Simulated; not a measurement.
Runs of the program on SrMn2P2. It takes space group P-3m1 (No. 164, trigonal). Conventional cell: a = 3.852 Å, b = 3.852 Å, c = 7.126 Å, α = 90.00°, β = 90.00°, γ = 120.00°. Sr (site symmetry -3m) is surrounded by 6 P at 3.06 Å. Mn (site symmetry 3m) is surrounded by 4 P at 2.27 to 2.32 Å. Around P (site symmetry 3m) lie 4 Mn at 2.27 to 2.32 Å. The cell is a database's computed one.

```tsv
level	gap on the mesh (eV)	pressure (GPa)	moment (μB)	relaxed volume (Å³/atom)
PBEsol+D4	-	0.0	3.46	17.05
RPBE+D4	none	0.0	4.06	(c)
RPBE+D3(BJ)	none	0.0	3.35	15.16
revPBE+D3(BJ)	none	0.0	(a)	17.30
PBEsol+D3(BJ)	-	0.0	3.39	(b)
```

Alike in all rows: task relaxation of cell and atoms; potentials or basis built-in PAW; spin collinear, ferromagnetic start; cell relaxed; k mesh 8 × 8 × 4; cutoff (eV) 420; smearing fermi-dirac 0.05 eV.

**Question.** Fill in the values left out.

**Answer.** (a) 3.86; (b) 16.76; (c) 17.69.

Caveats: the plane-wave basis is chosen anew once the cell has moved, so the energies of steps on either side of that aren't comparable; only a ferromagnetic start was run, and an antiferromagnetic order may lie lower in energy; the PAW data sets come from PBE, with cores solved anew for the run's functional, which leaves a small shift of forces and pressure; pairwise dispersion overbinds metals, which lowers pressure and volume (some runs); the volume moved by over 15 % (some runs).

A k mesh can miss the band edges, and the runs leave out spin-orbit coupling on Sr.

A gap of «none» marks a metal or a gap under the smearing width.

Wall time of the runs with 5 atoms in the input: RPBE+D4 cell relaxation, 32 s; revPBE+D3(BJ) cell relaxation, 38 s; RPBE+D3(BJ) cell relaxation, 45 s; PBEsol+D4 cell relaxation, 83 s; PBEsol+D3(BJ) cell relaxation, 2.3 min. They ran on 2 threads of AMD EPYC 7571 or Intel Xeon Platinum 8375C (Ice Lake). The times give a sense of scale, and aren't a controlled comparison. The hosts were shared, so the times are rough. The program was a development build.
